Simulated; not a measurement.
Write the native input for the program that does the following.

| Property | Result |
| --- | --- |
| Task | band structure |
| Functional | revPBE |
| Potentials or basis | built-in PAW |
| Cutoff | 420 eV (not typed: the program's choice for these potentials) |
| k mesh | 8 × 8 × 8 |
| Occupations | fermi-dirac, width 0.05 eV |
| Spin | no spin polarisation |
| Path | [["G", "X", "W", "K", "G", "L", "U", "W", "L", "K"], ["U", "X"]] |
| Points for each segment of the path | 14 |

The system is InTe.

```xyz
2
Lattice="0.0000 3.0800 3.0800 3.0800 0.0000 3.0800 3.0800 3.0800 0.0000" Properties=species:S:1:pos:R:3 pbc="T T T"
Te    3.0800    3.0800    3.0800
In    0.0000    0.0000    0.0000
```

One way to write it, as run:

input.yaml

```yaml
crystal:
  lattice:
    - [0.0, 3.08, 3.08]
    - [3.08, 0.0, 3.08]
    - [3.08, 3.08, 0.0]
  atoms:
    - { symbol: Te, position: [0.5, 0.5, 0.5] }
    - { symbol: In, position: [0.0, 0.0, 0.0] }
hamiltonian:
  xc: revpbe
  pseudopotentials: { kind: paw }
kpoints:
  mp_grid: { grid: [8, 8, 8] }
  band_path:
    path:
      - [[0.0, 0.0, 0.0], [0.5, 0.0, 0.5], [0.5, 0.25, 0.75], [0.375, 0.375, 0.75], [0.0, 0.0, 0.0], [0.5, 0.5, 0.5], [0.625, 0.25, 0.625], [0.5, 0.25, 0.75], [0.5, 0.5, 0.5], [0.375, 0.375, 0.75]]
      - [[0.625, 0.25, 0.625], [0.5, 0.0, 0.5]]
    npoints: 14
scf:
  occupations: { method: fermi_dirac, width: 0.05 }
  n_extra_bands: 6
output:
  forces: true
  stress: true
  eigenvalues: true
  fatbands: true
  write_density: true
  write_potential: true
  elf: true
  volumetric_format: npy
```

Potentials or basis: built-in PAW.

Command:

```console
$ dft run input.yaml --threads 2 --pin off --max-ram 5120MiB --backend cpu --events-out ev --progress --plain --runs-dir out
```

Results of the run:

The pressure is 4.2 GPa and the band gap on the k mesh is none (metal or under the smearing width).

Caveat: spin-orbit coupling is left out, which moves the levels of the heavy elements; the PAW data sets come from PBE, with cores solved anew for the run's functional, which leaves a small shift of forces and pressure.

It took 3.1 s on 2 threads of Arm Neoverse V2 (shared host), peak memory 0.36 GiB.
